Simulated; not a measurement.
The system is AlIr.

```
Ir Al
1.0
     2.99455    0.00000    0.00000
     0.00000    2.99455    0.00000
     0.00000    0.00000    2.99455
Ir Al
1 1
Direct
  0.50000 0.50000 0.50000
  0.00000 0.00000 0.00000
```

The cell comes from a database or a generator and needn't be the stable form of this composition.

Base run:

- Program: an electronic-structure code
- Functional: r2SCAN
- Potentials or basis: all-electron LAPW, scalar-relativistic
- Cutoff: 247 eV
- Density cutoff: 988 eV
- Basis error allowed: 0.001 eV/atom
- k mesh: 9 × 9 × 9
- Occupations: fermi-dirac, width 0.05 eV
- Spin: no spin polarisation

Its results: pressure -0.4 GPa.

**Question.** The run is repeated on the same cell with these changes: functional from r2SCAN to LDA. What comes out?

**Answer.** Pressure -6.4 GPa.

Not every run made on this cell is shown here.

Wall-clock times with 2 atoms in the input: LDA band structure, 23 s; r2SCAN band structure, 29 s. They ran on one thread of Arm Neoverse N1. This isn't a like-for-like benchmark. The hosts were shared, and the program was a development build.
